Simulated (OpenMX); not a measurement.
Crystal: MnRh.

```
Rh Mn
1.0
     3.04400    0.00000    0.00000
     0.00000    3.04400    0.00000
     0.00000    0.00000    3.04400
Rh Mn
1 1
Direct
  0.50000 0.50000 0.50000
  0.00000 0.00000 0.00000
```

Base run:

- Program: OpenMX 3.8.5
- Functional: PBE
- Potentials or basis: OpenMX 2013 PBE set, Rh7.0-s3p2d2, Mn6.0-s3p2d2, grid cutoff 400 Ry
- k mesh: 7 × 7 × 7
- Occupations: fermi-dirac, width 0.05 eV
- Spin: collinear spin, zero start
- Starting moments: [0.0, 0.0] μB

Its results: band gap on the k mesh none (metal or under the smearing width); pressure -15.2 GPa; net moment 0.00 μB per cell.

Task: The run is repeated on the same cell with these changes: spin from collinear spin, zero start to collinear spin, ferrimagnetic start; moments at the start from [0.0, 0.0] to [0.6, -2.0]. What comes out?

Result: Band gap on the k mesh none (metal or under the smearing width); pressure 1.5 GPa; net moment -4.07 μB per cell; site moments Rh -0.33; Mn -3.75 μB.

Caveats: the basis of atomic orbitals isn't converged, which shifts pressures, moduli and gaps.

Run times: of two timed runs behind this (PBE single point; inputs of 2 atoms), the shorter needed 1.8 min of wall time and the longer 2.2 min, on one thread of AMD EPYC 9R45 (Zen 5). Launch command: `openmx MnRh.dat -nt 1 > MnRh.std`. The hosts were shared, so the times are rough.
